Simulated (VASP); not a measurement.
Crystal: MgTe.

```
CELL_PARAMETERS angstrom
0.00000 2.97240 2.97240
2.97240 0.00000 2.97240
2.97240 2.97240 0.00000
ATOMIC_POSITIONS crystal
Te 0.50000 0.50000 0.50000
Mg 0.00000 0.00000 0.00000
```

The cell comes from a database or a generator and needn't be the stable form of this composition.

- Program: VASP 6.6.1
- Task: single point
- Functional: PBE
- Potentials or basis: VASP PAW PBE potentials, release 64 (Te, Mg)
- Cutoff: 520 eV
- k mesh: 8 × 8 × 8
- Occupations: fermi-dirac, width 0.05 eV
- Spin: no spin polarisation

On this cell: pressure 0.7 GPa; largest force zero by symmetry; band gap on the k mesh 0.43 eV, indirect (least direct gap 2.19 eV).

The same run follows on a disturbed copy (atoms moved at random, drawn with an rms of 0.05 Å):

```
Te Mg
1.0
     0.00000    2.97240    2.97240
     2.97240    0.00000    2.97240
     2.97240    2.97240    0.00000
Te Mg
1 1
Direct
  0.50177 0.50354 0.50143
  0.99776 0.99420 0.01661
```

**Question.** What does the disturbed cell give?

**Answer.** The energy moves by +1.2 meV/atom; pressure 0.7 GPa; largest force 0.090 eV/Å; band gap on the k mesh 0.44 eV, indirect (least direct gap 2.19 eV).

Forces in eV/Å, atoms in the order of the input:
```
Te   0.029  0.055 -0.066
Mg  -0.029 -0.055  0.066
```

Caveats: spin-orbit coupling is left out, which moves the levels of the heavy elements.

A k mesh can miss the band edges.

Of two timed runs behind this (PBE single point; inputs of 2 atoms), the shorter needed 12 s of wall time and the longer 60 s, on one MPI rank of AMD EPYC 9R45 (Zen 5). Launch command: `mpirun -np 1 vasp_std > vasp.out`. The hosts were shared, so the times are rough.
